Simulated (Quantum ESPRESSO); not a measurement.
# V in Quantum ESPRESSO: the effect of Hubbard term

V:

```
V
1.0
     2.60429    0.00000    0.00000
    -1.30215    2.25538    0.00000
     0.00000    0.00000    4.72334
V
2
Direct
  0.33333 0.66667 0.25000
  0.66667 0.33333 0.75000
```

This isn't the form of V at room conditions, which is bcc.

Alike in all runs:

* Program: Quantum ESPRESSO 7.5
* Task: single point
* Functional: PBEsol
* Potentials or basis: GBRV 1.5 PBEsol
* Cutoff: 612 eV
* Density cutoff: 4898 eV
* k mesh: 12 × 12 × 6
* Occupations: fermi-dirac, width 0.05 eV
* Spin: collinear spin, antiferromagnetic start
* Starting moments: [2.0, -2.0] μB
* Hubbard projectors: ortho-atomic
* Mixing beta: 0.3
* Most SCF iterations: 120
* SCF threshold: 4e-10 Ry

One run gave: pressure 44.6 GPa. Which Hubbard term did it use?
A. V d U = 3 eV
B. V d U = 6 eV
C. V d U = 5 eV
D. V d U = 4 eV
E. V d U = 2 eV

C.

| Hubbard term | pressure (GPa) |
| --- | --- |
| none | -7.4 |
| V d U = 1 eV | -6.5 |
| V d U = 2 eV | -0.1 |
| V d U = 3 eV | 28.7 |
| V d U = 4 eV | 40.1 |
| V d U = 5 eV | 44.6 |
| V d U = 6 eV | 47.7 |

Caveats: the U is typed as a test and isn't derived for this compound (some runs); the pressure on the cell as given is tens of GPa (some runs).

Not every run made on this cell is shown here.

Wall-clock times with 2 atoms in the input: PBEsol single point, 26 s; PBEsol+U single point (6 runs), 23 to 79 s each. They ran on 2 MPI ranks of Intel Xeon 6975P-C (Granite Rapids). Launch command of the longest: `OMP_NUM_THREADS=1 mpirun -n 2 pw.x -nk 2 -in pw.in > pw.out`. Each time covers all that its run computed. The hosts were shared, so the times are rough.
